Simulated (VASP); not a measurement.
# Bi2S2O (P4/nmm) in VASP: a series of runs, part 2 of 2

VASP 6.6.1. The steps go on from the part before.

## 3. Relaxation of cell and atoms, PBEsol

This run uses another cell than the first one, of 21.44 Å³/atom, 0.976 times its volume.

File INCAR:

```
ALGO = Normal
EDIFF = 1E-7
EDIFFG = -0.005
ENCUT = 600
GGA = PS
IBRION = 2
ISIF = 3
ISMEAR = 0
KPAR = 2
LASPH = T
LCHARG = F
LREAL = F
LWAVE = F
NELM = 80
NSW = 90
PREC = Accurate
SIGMA = 0.03
```

File KPOINTS:

```
k-points
0
Gamma
  8 8 2
```

File POSCAR:

```
Bi2S2O                                  
1.0
    3.9340525131     -0.0000000000      0.0000000000
    0.0000000000      3.9340525131      0.0000000000
    0.0000000000     -0.0000000000     13.8547301916
  Bi              S               O             
     4     4     2
Direct
     0.0000000000000000    0.5000000000000000    0.8680960349793463
     0.5000000000000000    1.0000000000000000    0.1319039650206534
     0.5000000000000000    0.0000000000000000    0.5911135206578794
     0.0000000000000000    0.5000000000000000    0.4088864793421205
     0.5000000000000000    0.0000000000000000    0.8951341132734143
     0.0000000000000000    0.5000000000000000    0.1048658867265858
     0.0000000000000000    0.5000000000000000    0.6868031670450335
     0.5000000000000000    0.0000000000000000    0.3131968329549663
     0.0000000000000000    1.0000000000000000    0.5000000000000000
     0.5000000000000000    0.5000000000000000    0.5000000000000000
```

Potentials or basis: VASP PAW PBE potentials, release 64 (Bi_d, S, O).

Started as:

```bash
cat potpaw_PBE.64/Bi_d/POTCAR potpaw_PBE.64/S/POTCAR potpaw_PBE.64/O/POTCAR > POTCAR
mpirun -np 2 vasp_std > vasp.out
```

OUTCAR:

```text
EDIFF = 1E-7
   EDIFFG = -0.005
   ENCUT = 600
   GGA = PS
   IBRION = 2
   ISIF = 3
   ISMEAR = 0
   LASPH = T
   LREAL = F
   NELM = 80
   NSW = 90
   PREC = Accurate

 ion  position               nearest neighbor table
   1  0.000  0.500  0.868-   7 2.51   5 2.81   5 2.81   5 2.81   5 2.81   6 3.28
   2  0.500  0.000  0.132-   8 2.51   6 2.81   6 2.81   6 2.81   6 2.81   5 3.28
   3  0.500  0.000  0.591-   9 2.34  10 2.34  10 2.34   9 2.34   7 3.08   7 3.08   7 3.08   7 3.08
                             4 3.76   4 3.76   4 3.76   4 3.76
   4  0.000  0.500  0.409-   9 2.34  10 2.34   9 2.34  10 2.34   8 3.08   8 3.08   8 3.08   8 3.08
                             3 3.76   3 3.76   3 3.76   3 3.76
   5  0.500  0.000  0.895-   1 2.81   1 2.81   1 2.81   1 2.81   2 3.28
   6  0.000  0.500  0.105-   2 2.81   2 2.81   2 2.81   2 2.81   1 3.28
   7  0.000  0.500  0.687-   1 2.51   3 3.08   3 3.08   3 3.08   3 3.08
   8  0.500  0.000  0.313-   2 2.51   4 3.08   4 3.08   4 3.08   4 3.08
   9  0.000  0.000  0.500-   3 2.34   4 2.34   4 2.34   3 2.34
  10  0.500  0.500  0.500-   3 2.34   4 2.34   3 2.34   4 2.34

  LATTYP: Found a simple tetragonal cell.
[... 343 lines left out ...]
  free energy    TOTEN  =       -52.25131581 eV

  energy without entropy =      -52.25131581  energy(sigma->0) =      -52.25131581

 E-fermi :   6.0164     XC(G=0): -10.3075

 val. band max:        5.8594287113   @ k =   0.5000   0.0000   0.5000
 cond. band min:       6.7990890785   @ k =   0.5000   0.0000   0.0000
 fundamental gap:      0.9396603673
 Fermi energy:         6.0163742135

 k-point     1 :       0.0000    0.0000    0.0000
  band No.  band energies     occupation
      1     -16.9240      2.00000
      2     -16.9228      2.00000
      3     -16.8815      2.00000
      4     -16.8806      2.00000
      5     -16.8647      2.00000
      6     -16.8599      2.00000
[... 1429 lines left out ...]
     56       9.5881      0.00000
     57      10.4666      0.00000

 [... further k-points ...]
[... 5 lines left out ...]
  --------------------------------------------------------------------------------------
  -------------------------------------------------------------------------------------
  Total        0.0111953      0.0111953     -0.0059877      0.0000000     -0.0000000      0.0000000
  in kB        0.0836741      0.0836741     -0.0447524      0.0000000     -0.0000000      0.0000000
  external PRESSURE =       0.0408652 kB  Pullay stress =       0.0000000 kB
[... 25 lines left out ...]
  FREE ENERGIE OF THE ION-ELECTRON SYSTEM (eV)
  ---------------------------------------------------
  free  energy   TOTEN  =       -52.2513158116 eV

  energy  without entropy=      -52.2513158116  energy(sigma->0) =      -52.25131581

 reached required accuracy - stopping structural energy minimisation
```

CONTCAR:

```text
Bi2S2O
   1.00000000000000
     3.9338498231462080    0.0000000000000000    0.0000000000000000
     0.0000000000000000    3.9338498231462080    0.0000000000000000
     0.0000000000000000    0.0000000000000000   13.8522031186747121
  Bi              S               O
     4     4     2
Direct
     0.0000000000000000    0.5000000000000000    0.8681140423014864
     0.5000000000000000    0.0000000000000000    0.1318859576985137
     0.5000000000000000    1.0000000000000000    0.5911458912299823
     1.0000000000000000    0.5000000000000000    0.4088541087700177
     0.5000000000000000    0.0000000000000000    0.8951955200389579
     1.0000000000000000    0.5000000000000000    0.1048044799610422
     1.0000000000000000    0.5000000000000000    0.6867598174104781
     0.5000000000000000    0.0000000000000000    0.3132401825895220
     1.0000000000000000    1.0000000000000000    0.5000000000000000
     0.5000000000000000    0.5000000000000000    0.5000000000000000

  0.00000000E+00  0.00000000E+00  0.00000000E+00
  0.00000000E+00  0.00000000E+00  0.00000000E+00
  0.00000000E+00  0.00000000E+00  0.00000000E+00
  0.00000000E+00  0.00000000E+00  0.00000000E+00
  0.00000000E+00  0.00000000E+00  0.00000000E+00
  0.00000000E+00  0.00000000E+00  0.00000000E+00
  0.00000000E+00  0.00000000E+00  0.00000000E+00
  0.00000000E+00  0.00000000E+00  0.00000000E+00
  0.00000000E+00  0.00000000E+00  0.00000000E+00
  0.00000000E+00  0.00000000E+00  0.00000000E+00
```

Wall time 6.3 min (2 MPI ranks of Intel Xeon Platinum 8488C (Sapphire Rapids), shared host); peak memory 0.56 GiB.

What came out:

```
Free energy                            : -52.2513 eV
Relaxed volume                         : 21.44 Å³/atom
Relaxed cell                           : a = 3.934 Å, b = 3.934 Å, c = 13.852 Å, α = 90.00°, β = 90.00°, γ = 90.00°
Space group after relaxing (to 0.05 Å) : P4/nmm (No. 129)
Energy gained by relaxing              : 0.0 meV/atom
Ionic steps                            : 4
Pressure after relaxing                : 0.0 GPa
Largest force after relaxing           : 0.004 eV/Å
Band gap on the k mesh                 : 0.94 eV, direct
```

Forces on the atoms (eV/Å):
```
Bi   0.000  0.000 -0.001
Bi   0.000  0.000  0.001
Bi   0.000  0.000 -0.001
Bi   0.000  0.000  0.001
S    0.000  0.000  0.004
S    0.000  0.000 -0.004
S    0.000  0.000  0.002
S    0.000  0.000 -0.002
O    0.000  0.000  0.000
O    0.000  0.000  0.000
```

Final structure:
```cif
data_structure
_symmetry_space_group_name_H-M 'P 1'
_symmetry_Int_Tables_number 1
_cell_length_a 3.9338
_cell_length_b 3.9338
_cell_length_c 13.8522
_cell_angle_alpha 90.000
_cell_angle_beta 90.000
_cell_angle_gamma 90.000
_cell_volume 214.37
loop_
_atom_site_label
_atom_site_type_symbol
_atom_site_fract_x
_atom_site_fract_y
_atom_site_fract_z
_atom_site_occupancy
Bi1 Bi 0.00000 0.50000 0.86811 1
Bi2 Bi 0.50000 0.00000 0.13189 1
Bi3 Bi 0.50000 0.00000 0.59115 1
Bi4 Bi 0.00000 0.50000 0.40885 1
S1 S 0.50000 0.00000 0.89520 1
S2 S 0.00000 0.50000 0.10480 1
S3 S 0.00000 0.50000 0.68676 1
S4 S 0.50000 0.00000 0.31324 1
O1 O 0.00000 0.00000 0.50000 1
O2 O 0.50000 0.50000 0.50000 1
```

Levels at points of the mesh, in eV from the valence-band top:
| k point | band 44 | band 45 | band 46 | band 47 | band 48 | band 49 | band 50 | band 51 | band 52 | band 53 |
| --- | --- | --- | --- | --- | --- | --- | --- | --- | --- | --- |
| (0.00, 0.00, 0.00) | -1.20 | -1.05 | -0.90 | -0.81 | -0.81 | 1.46 | 2.25 | 3.87 | 4.04 | 4.11 |
| (0.50, 0.00, 0.00) | -0.83 | -0.43 | -0.43 | 0.00 | 0.00 | 0.94 | 0.94 | 1.46 | 1.46 | 2.82 |
| (0.50, 0.50, 0.00) | -1.46 | -1.33 | -1.33 | -1.22 | -1.22 | 2.95 | 2.95 | 4.00 | 4.00 | 4.47 |
| (0.00, 0.00, 0.50) | -1.22 | -1.04 | -0.97 | -0.79 | -0.79 | 1.58 | 2.37 | 3.82 | 4.05 | 4.23 |
| (0.50, 0.00, 0.50) | -0.83 | -0.46 | -0.46 | 0.00 | 0.00 | 0.94 | 0.94 | 1.46 | 1.46 | 2.90 |
| (0.50, 0.50, 0.50) | -1.50 | -1.33 | -1.33 | -1.05 | -1.05 | 3.18 | 3.18 | 3.73 | 3.73 | 3.92 |

Caveat: the PAW data sets were made with another functional, which shifts forces and pressure a little; spin-orbit coupling is left out, which as a rule narrows the gap of such compounds by several tenths of an eV; this functional lacks dispersion, which binds the layers, so the pressure and a relaxed spacing across them are unreliable. A k mesh can miss the band edges.
